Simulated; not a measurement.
## CaGaN (P4/nmm): electronic heat capacity and spin susceptibility from the density of states

Computed with DFT r2SCAN, scalar-relativistic, plane waves, PAW.

Cutoff 500 eV; k points 10×10×6 on the computed 6-atom cell (Γ-centred); Gaussian smearing, width 0.10 eV; no spin polarisation.

Relaxed cell: P4/nmm, a = 3.565 Å, b = 3.565 Å, c = 7.495 Å, α = 90.00°, β = 90.00°, γ = 90.00°, 6 atoms in the primitive cell. Whether it is the stable form of this composition wasn't checked.

The density of states at the Fermi level is 0.863 states/eV in the cell of 6 atoms (2 formula units; both spins, tetrahedra on a 15×15×9 mesh).

Task: What Sommerfeld coefficient and Pauli susceptibility does this give?

Result: Per formula unit N(E_F) = 0.431 states/eV. γ = (π²/3) k_B² N(E_F) N_A = 2.357 mJ/(mol K²) per state/eV, so γ = 1.0 mJ/(mol K²), a mole of formula units. χ_P = μ_B² N(E_F) N_A = 3.23×10⁻⁵ emu/mol per state/eV gives 1.4×10⁻⁵ emu/mol. This is the bare band result: a measured γ of the same phase is as a rule larger by a factor 1 + λ from phonons and spin fluctuations, the spin part of χ is larger by the Stoner factor, and a measured χ also holds orbital and core terms. N(E_F) at one energy is sensitive to the mesh where the density of states has sharp peaks.

Cost: 1 run of about 3 core-minutes, on Arm Neoverse V1 (shared hosts).